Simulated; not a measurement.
# AgBiTeSe: convergence with smearing width

The system is AgBiTeSe.

```xyz
4
Lattice="4.2022 0.0000 0.0000 0.0000 4.2022 0.0000 0.0000 0.0000 6.2923" Properties=species:S:1:pos:R:3 pbc="T T T"
Bi    2.0956    2.0844    3.1240
Te    2.0808    2.1430   -0.0520
Ag   -0.0313    0.0072   -0.0105
Se   -0.0051   -0.0079    3.1484
```

The cell comes from a database or a generator and needn't be the stable form of this composition.

The cell isn't the ideal one: atoms moved at random, drawn with an rms of 0.05 Å.

* Program: an electronic-structure code
* Task: convergence study
* Functional: PBE
* Potentials or basis: JTH PAW
* Cutoff: 1800 eV (not typed: the program's choice for these potentials)
* k mesh: 5 × 5 × 3
* Occupations: methfessel-paxton, width 0.3 eV
* Spin: no spin polarisation

These are the settings of the first run; the series varies smearing width, with any setting tied to it.

Hardware: 2 threads of Intel(R) Xeon(R) 6975P-C (Granite Rapids) (shared host).

**Question.** The values tried are 0.3 eV, 0.2 eV, 0.15 eV, 0.1 eV, 0.05 eV, 0.025 eV, 0.01 eV, 0.005 eV, loosest first. From which on does the largest force stay within 0.005 eV/Å of the tightest run that finished?

**Answer.** From 0.1 eV on.

```tsv
smearing width	energy less the tightest run, at zero smearing (meV/atom)	pressure (GPa)	largest force (eV/Å)	SCF cycles	CPU time (s)	peak memory (GiB)
0.3 eV	-2.80	-0.04	0.123	9	40	1.5
0.2 eV	-1.21	-0.03	0.122	9	39	1.5
0.15 eV	-0.69	-0.03	0.121	9	37	1.5
0.1 eV	-0.17	-0.02	0.120	9	38	1.5
0.05 eV	0.15	0.01	0.116	9	37	1.5
0.025 eV	0.08	0.04	0.114	9	37	1.5
0.01 eV	0.00	0.05	0.115	9	37	1.5
0.005 eV	0.00	0.04	0.115	9	37	1.5
```

Against the tightest run, the energy stays within 1 meV/atom from 0.15 eV on; the pressure stays within 0.1 GPa from 0.3 eV on. The tightest run that finished is the yardstick and may itself not be fully converged.
